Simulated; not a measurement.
Cu3Pt:

```
Pt Cu
1.0
     3.71000    0.00000    0.00000
     0.00000    3.71000    0.00000
     0.00000    0.00000    3.71000
Pt Cu
1 3
Direct
  0.00000 0.00000 0.00000
  0.50000 0.50000 0.00000
  0.50000 0.00000 0.50000
  0.00000 0.50000 0.50000
```

| Item | Value |
| --- | --- |
| Program | unnamed code |
| Task | single point |
| Functional | PBEsol |
| Potentials or basis | all-electron LAPW, scalar-relativistic |
| Cutoff | 292 eV (chosen from the basis error) |
| Basis error allowed | 0.001 eV/atom |
| k mesh | 7 × 7 × 7 |
| Occupations | fermi-dirac, width 0.05 eV |
| Spin | no spin polarisation |

On this cell: pressure -6.1 GPa; largest force zero by symmetry; band gap on the k mesh none (metal or under the smearing width).

The same run follows on a disturbed copy (atoms moved at random, drawn with an rms of 0.05 Å):

```xyz
4
Lattice="3.7100 0.0000 0.0000 0.0000 3.7100 0.0000 0.0000 0.0000 3.7100" Properties=species:S:1:pos:R:3 pbc="T T T"
Pt    0.0323   -0.0231   -0.0283
Cu    1.8665    1.8710    0.0204
Cu    1.8081    0.0221    1.8690
Cu    0.0403    1.8733    1.9442
```

Task: What changes?

Result: The energy (extrapolated to zero smearing) moves by +20.4 meV/atom; pressure -5.0 GPa; largest force 1.100 eV/Å; band gap on the k mesh none (metal or under the smearing width).

Forces in eV/Å, atoms in the order of the input:
```
Pt  -0.533  0.440  0.856
Cu   0.197 -0.191  0.148
Cu   0.603 -0.018 -0.242
Cu  -0.267 -0.230 -0.763
```

Stress tensor (GPa, compression positive):
```
-5.32 -0.07 -0.32
-0.07 -4.77  0.51
-0.32  0.51 -4.93
```

Run times: of two timed runs behind this (PBEsol single point; inputs of 4 atoms), the shorter took 15 s of wall time and the longer 4.2 min, on 2 threads of Arm Neoverse V2. Launch command: `dft run input.yaml --threads 2 --pin off --max-ram 8192MiB --backend cpu --events-out ev --progress --plain --runs-dir out`. The hosts were shared, so the times are rough. The program was a development build.
